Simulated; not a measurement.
## Phonon spectrum of Al3Pd2

These are results of DFT PBE, scalar-relativistic, plane waves, PAW, not measurements. Settings: 420 eV plane-wave cutoff, Γ-centred 12×12×8 mesh, Fermi-Dirac smearing of 0.15 eV. No spin polarisation. Phonons by linear response, acoustic sum rule imposed.

Equilibrium structure at this level:
```yaml
crystal:
  lattice:
    - [4.24921, 0.00000, 0.00000]
    - [-2.12460, 3.67992, 0.00000]
    - [0.00000, 0.00000, 5.20194]
  atoms:
    - { symbol: Al, position: [0.00000, 0.00000, 0.00000] }
    - { symbol: Al, position: [0.33333, 0.66667, 0.64522] }
    - { symbol: Al, position: [0.66667, 0.33333, 0.35478] }
    - { symbol: Pd, position: [0.33333, 0.66667, 0.15755] }
    - { symbol: Pd, position: [0.66667, 0.33333, 0.84245] }
```

It was relaxed at this level from a Materials Project cell. In a metal, frequencies and elastic constants depend on the k mesh and the smearing, soft modes and shear constants most. The q mesh is coarse, so values between its points are rough.

Force constants from linear response on a 2×2×1 q mesh.

Question: Is the structure dynamically stable on the q mesh?

Answer: Yes, on this mesh: no mode is imaginary.

Question: Give the frequencies (cm⁻¹) at the zone-boundary points of high symmetry (interpolated where a point lies off the q mesh).

Answer:
```tsv
point	q	frequencies
M	0.500 0.000 0.000	98 107 122 123 134 149 156 179 207 231 244 311 314 314 336
K	0.333 0.333 0.000	109 122 122 127 131 131 162 204 204 208 259 308 308 328 328
A	0.000 0.000 0.500	56 56 111 116 120 120 152 194 194 241 241 297 307 307 328
L	0.500 0.000 0.500	99 105 113 117 130 158 165 175 210 232 248 304 310 321 336
H	0.333 0.333 0.500	106 106 111 140 140 146 150 198 209 209 263 305 305 329 329
```

Timing: the PBE phonon run behind this took 18 min (wall time) on one thread of Arm Neoverse V1, with a peak memory of 1.6 GiB. The command was `dft run input.yaml --threads 1 --pin off --max-ram 2560MiB --backend cpu --events-out ev --progress --plain --runs-dir out`. The host was shared, and the program was a development build.
